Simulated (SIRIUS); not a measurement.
RuN in SIRIUS: convergence with density tolerance

Input of the first run (density tolerance 0.01); the others differ in this setting and in those tied to it:

sirius.json

```json
{
  "control": {
    "processing_unit": "cpu",
    "std_evp_solver_name": "lapack",
    "gen_evp_solver_name": "lapack",
    "verbosity": 2,
    "print_forces": true,
    "ortho_rf": true,
    "use_second_variation": true,
    "rmt_max": 3.0,
    "num_bands_to_print": 20,
    "save_wf": true
  },
  "parameters": {
    "electronic_structure_method": "full_potential_lapwlo",
    "xc_functionals": ["XC_GGA_X_PBE", "XC_GGA_C_PBE"],
    "core_relativity": "dirac",
    "valence_relativity": "iora",
    "num_fv_states": 20,
    "smearing": "fermi_dirac",
    "smearing_width": 0.0018374661,
    "pw_cutoff": 26,
    "gk_cutoff": 4.96,
    "lmax_apw": 13,
    "lmax_rho": 8,
    "lmax_pot": 8,
    "num_mag_dims": 0,
    "auto_rmt": 0,
    "ngridk": [10, 10, 10],
    "shiftk": [0, 0, 0],
    "num_dft_iter": 80,
    "energy_tol": 0.01,
    "density_tol": 0.01,
    "use_symmetry": true
  },
  "settings": {"tol_ne": 1e-10},
  "iterative_solver": {"type": "exact"},
  "mixer": {"type": "anderson", "beta": 0.5, "max_history": 8},
  "unit_cell": {
    "lattice_vectors": [[0.0, 4.3126139089, 4.3126139089], [4.3126139089, 0.0, 4.3126139089], [4.3126139089, 4.3126139089, 0.0]],
    "atom_types": ["N", "Ru"],
    "atom_files": {"N": "N.json", "Ru": "Ru.json"},
    "atoms": {"N": [[0.25, 0.25, 0.25]], "Ru": [[0.0, 0.0, 0.0]]}
  }
}
```

Contents of N.json:

```json
{
  "name": "nitrogen",
  "symbol": "N",
  "number": 7,
  "mass": 14.0067,
  "rmin": 1e-06,
  "rmt": 1.41,
  "nrmt": 800,
  "rinf": 13.03,
  "core": "1s",
  "valence": [
    {"basis": [{"enu": 0.18, "dme": 0, "n": 0, "auto": 0}, {"enu": 0.18, "dme": 1, "n": 0, "auto": 0}]},
    {"l": 0, "n": 1, "basis": [{"enu": 0.1248, "dme": 0, "n": 0, "auto": 0}]},
    {"l": 1, "n": 2, "basis": [{"enu": 0.28, "dme": 0, "n": 0, "auto": 0}]},
    {"l": 2, "n": 3, "basis": [{"enu": 0.28, "dme": 0, "n": 0, "auto": 0}]},
    {"l": 3, "n": 4, "basis": [{"enu": 0.28, "dme": 0, "n": 0, "auto": 0}]}
  ],
  "lo": [
    {
      "l": 0,
      "basis": [{"enu": 0.1248, "dme": 0, "n": 0, "auto": 0}, {"enu": 0.1248, "dme": 1, "n": 0, "auto": 0}]
    },
    {
      "l": 0,
      "basis": [{"enu": 0.1248, "dme": 1, "n": 0, "auto": 0}, {"enu": 0.1248, "dme": 2, "n": 0, "auto": 0}]
    },
    {
      "l": 0,
      "basis": [{"enu": 0.1248, "dme": 0, "n": 0, "auto": 0}, {"enu": 6.1607, "dme": 0, "n": 0, "auto": 0}]
    },
    {"l": 1, "basis": [{"enu": 0.28, "dme": 0, "n": 0, "auto": 0}, {"enu": 0.28, "dme": 1, "n": 0, "auto": 0}]},
    {"l": 1, "basis": [{"enu": 0.28, "dme": 1, "n": 0, "auto": 0}, {"enu": 0.28, "dme": 2, "n": 0, "auto": 0}]},
    {"l": 1, "basis": [{"enu": 0.28, "dme": 0, "n": 0, "auto": 0}, {"enu": 7.2213, "dme": 0, "n": 0, "auto": 0}]},
    {"l": 2, "basis": [{"enu": 0.28, "dme": 0, "n": 0, "auto": 0}, {"enu": 0.28, "dme": 1, "n": 0, "auto": 0}]},
    {"l": 2, "basis": [{"enu": 0.28, "dme": 1, "n": 0, "auto": 0}, {"enu": 0.28, "dme": 2, "n": 0, "auto": 0}]},
    {"l": 2, "basis": [{"enu": 0.28, "dme": 0, "n": 0, "auto": 0}, {"enu": 8.1267, "dme": 0, "n": 0, "auto": 0}]},
    {"l": 3, "basis": [{"enu": 0.28, "dme": 0, "n": 0, "auto": 0}, {"enu": 0.28, "dme": 1, "n": 0, "auto": 0}]}
  ],
  "free_atom": [... radial grid and density of the free atom, the start of the SCF ...]
}
```

File Ru.json:

```json
{
  "name": "ruthenium",
  "symbol": "Ru",
  "number": 44,
  "mass": 101.07,
  "rmin": 1e-06,
  "rmt": 2.26,
  "nrmt": 800,
  "rinf": 16.17,
  "core": "1s2s2p3s3p3d",
  "valence": [
    {"basis": [{"enu": 0.18, "dme": 0, "n": 0, "auto": 0}, {"enu": 0.18, "dme": 1, "n": 0, "auto": 0}]},
    {"l": 0, "n": 1, "basis": [{"enu": 0.28, "dme": 0, "n": 0, "auto": 0}]},
    {"l": 1, "n": 2, "basis": [{"enu": 0.28, "dme": 0, "n": 0, "auto": 0}]},
    {"l": 2, "n": 3, "basis": [{"enu": 0.28, "dme": 0, "n": 0, "auto": 0}]},
    {"l": 3, "n": 4, "basis": [{"enu": 0.28, "dme": 0, "n": 0, "auto": 0}]}
  ],
  "lo": [
    {"l": 0, "basis": [{"enu": 0.28, "dme": 0, "n": 0, "auto": 0}, {"enu": 0.28, "dme": 1, "n": 0, "auto": 0}]},
    {
      "l": 0,
      "basis": [{"enu": -2.3555, "dme": 0, "n": 4, "auto": 1}, {"enu": -2.3555, "dme": 1, "n": 4, "auto": 1}]
    },
    {
      "l": 0,
      "basis": [{"enu": -2.3555, "dme": 1, "n": 4, "auto": 1}, {"enu": 0.28, "dme": 0, "n": 0, "auto": 0}]
    },
    {"l": 0, "basis": [{"enu": 0.28, "dme": 0, "n": 0, "auto": 0}, {"enu": 3.4126, "dme": 0, "n": 0, "auto": 0}]},
    {"l": 1, "basis": [{"enu": 0.28, "dme": 0, "n": 0, "auto": 0}, {"enu": 0.28, "dme": 1, "n": 0, "auto": 0}]},
    {
      "l": 1,
      "basis": [{"enu": -1.2622, "dme": 0, "n": 4, "auto": 1}, {"enu": -1.2622, "dme": 1, "n": 4, "auto": 1}]
    },
    {
      "l": 1,
      "basis": [{"enu": -1.2622, "dme": 1, "n": 4, "auto": 1}, {"enu": 0.28, "dme": 0, "n": 0, "auto": 0}]
    },
    {"l": 1, "basis": [{"enu": 0.28, "dme": 0, "n": 0, "auto": 0}, {"enu": 3.8825, "dme": 0, "n": 0, "auto": 0}]},
    {"l": 2, "basis": [{"enu": 0.28, "dme": 0, "n": 0, "auto": 0}, {"enu": 0.28, "dme": 1, "n": 0, "auto": 0}]},
    {"l": 2, "basis": [{"enu": 0.28, "dme": 1, "n": 0, "auto": 0}, {"enu": 0.28, "dme": 2, "n": 0, "auto": 0}]},
    {"l": 2, "basis": [{"enu": 0.28, "dme": 0, "n": 0, "auto": 0}, {"enu": 3.3343, "dme": 0, "n": 0, "auto": 0}]},
    {"l": 3, "basis": [{"enu": 0.28, "dme": 0, "n": 0, "auto": 0}, {"enu": 0.28, "dme": 1, "n": 0, "auto": 0}]},
    {"l": 3, "basis": [{"enu": 0.28, "dme": 0, "n": 0, "auto": 0}, {"enu": 3.6867, "dme": 0, "n": 0, "auto": 0}]}
  ],
  "free_atom": [... radial grid and density of the free atom, the start of the SCF ...]
}
```

The input sirius_start.json:

```json
{
  "control": {
    "processing_unit": "cpu",
    "std_evp_solver_name": "lapack",
    "gen_evp_solver_name": "lapack",
    "verbosity": 1,
    "print_forces": false,
    "ortho_rf": true,
    "use_second_variation": true,
    "rmt_max": 3.0,
    "num_bands_to_print": 20,
    "save_wf": false
  },
  "parameters": {
    "electronic_structure_method": "full_potential_lapwlo",
    "xc_functionals": ["XC_LDA_X", "XC_LDA_C_PW"],
    "core_relativity": "dirac",
    "valence_relativity": "iora",
    "num_fv_states": 20,
    "smearing": "fermi_dirac",
    "smearing_width": 0.0055123983,
    "pw_cutoff": 26,
    "gk_cutoff": 3.97,
    "lmax_apw": 13,
    "lmax_rho": 8,
    "lmax_pot": 8,
    "num_mag_dims": 0,
    "auto_rmt": 0,
    "ngridk": [4, 4, 4],
    "shiftk": [0, 0, 0],
    "num_dft_iter": 30,
    "energy_tol": 0.01,
    "density_tol": 0.05,
    "use_symmetry": true
  },
  "settings": {"tol_ne": 1e-10},
  "iterative_solver": {"type": "exact"},
  "mixer": {"type": "anderson", "beta": 0.5, "max_history": 8},
  "unit_cell": {
    "lattice_vectors": [[0.0, 4.3126139089, 4.3126139089], [4.3126139089, 0.0, 4.3126139089], [4.3126139089, 4.3126139089, 0.0]],
    "atom_types": ["N", "Ru"],
    "atom_files": {"N": "N.json", "Ru": "Ru.json"},
    "atoms": {"N": [[0.25, 0.25, 0.25]], "Ru": [[0.0, 0.0, 0.0]]}
  }
}
```

Potentials or basis: all-electron FP-LAPW, apw+lo standard.

Command:

```sh
$ OMP_NUM_THREADS=1 sirius.scf --input=sirius_start.json --output=start.json
$ OMP_NUM_THREADS=1 sirius.scf --input=sirius.json --output=output.json --task=1
```

The cell comes from a database or a generator and needn't be the stable form of this composition.

Hardware: 1 thread of Arm Neoverse V2 (shared host).

```tsv
density tolerance	energy less the tightest run, at zero smearing (meV/atom)	SCF cycles	CPU time (s)	peak memory (GiB)
0.01	0.02	4	70	0.7
0.001	0.00	5	81	0.71
0.0001	-0.01	7	100	0.71
1e-05	-0.01	8	110	0.71
1e-06	-0.01	9	120	0.71
1e-07	0.00	11	140	0.71
```

Against the tightest run, the energy stays within 1 meV/atom from 0.01 on. The tightest run that finished is the yardstick and may itself not be fully converged.
